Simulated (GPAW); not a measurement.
The system is Li.

```
Li
1.0
    -1.75465    1.75465    1.75465
     1.75465   -1.75465    1.75465
     1.75465    1.75465   -1.75465
Li
1
Direct
  0.00000 0.00000 0.00000
```

- Program: GPAW 26.7.0
- Task: relaxation of cell and atoms
- Functional: revPBE
- Dispersion: D3(BJ)
- Potentials or basis: the program's PAW data sets (release 1.2.1) made for this functional
- Cutoff: 800 eV
- Basis: pw
- k mesh: 11 × 11 × 11
- Occupations: fermi-dirac, width 0.05 eV
- Spin: no spin polarisation

At the start: pressure -2.4 GPa; volume 21.61 Å³/atom.

Task: Where does the relaxation end?

Result: Over 18 steps the energy falls by 36.1 meV/atom and the volume is 17.44 Å³/atom (-19.3 %); space group Im-3m (No. 229, to 0.05 Å).

The path:
| step | energy change (eV) | largest force (eV/Å) | pressure (GPa) | volume (Å³) |
| --- | --- | --- | --- | --- |
| 1 | 0.0000 | 0.0000 | -2.44 | 21.61 |
| 2 | -0.0032 | 0.0000 | -2.37 | 21.40 |
| 3 | -0.0091 | 0.0000 | -2.20 | 20.99 |
| 4 | -0.0166 | 0.0000 | -1.95 | 20.41 |
| 5 | -0.0244 | 0.0000 | -1.58 | 19.69 |
| 6 | -0.0311 | 0.0000 | -1.10 | 18.90 |
| 7 | -0.0353 | 0.0000 | -0.48 | 18.06 |
| 8 | -0.0359 | 0.0000 | 0.27 | 17.24 |
| 9 | -0.0359 | 0.0000 | 0.27 | 17.24 |
| 10 | -0.0359 | 0.0000 | 0.26 | 17.25 |
| 11 | -0.0359 | 0.0000 | 0.25 | 17.26 |
| 12 | -0.0359 | 0.0000 | 0.23 | 17.27 |
| 13 | -0.0359 | 0.0000 | 0.22 | 17.29 |
| 14 | -0.0360 | 0.0000 | 0.20 | 17.31 |
| 15 | -0.0360 | 0.0000 | 0.17 | 17.34 |
| 16 | -0.0360 | 0.0000 | 0.14 | 17.36 |
| 17 | -0.0360 | 0.0000 | 0.11 | 17.40 |
| 18 | -0.0361 | 0.0000 | 0.07 | 17.44 |

Final structure:
```
CELL_PARAMETERS angstrom
-1.63370 1.63370 1.63370
1.63370 -1.63370 1.63370
1.63370 1.63370 -1.63370
ATOMIC_POSITIONS crystal
Li 0.00000 0.00000 0.00000
```

The cell as given is a measured one (21.61 Å³/atom); revPBE+D3(BJ) puts the equilibrium volume -19.3 % from it, thermal expansion not counted.

Caveat: the real-space grid changes only in steps as the cell moves; the volume moved by over 15 % at a fixed basis, so the end points are rough; the volume moved by -19 % from the deposited cell, more than functionals usually miss; pairwise dispersion overbinds metals, which lowers pressure and volume.

Cost: the revPBE+D3(BJ) cell relaxation behind this took 58 s of wall time on one thread of Arm Neoverse V1. The host was shared with other jobs, which can slow a run.
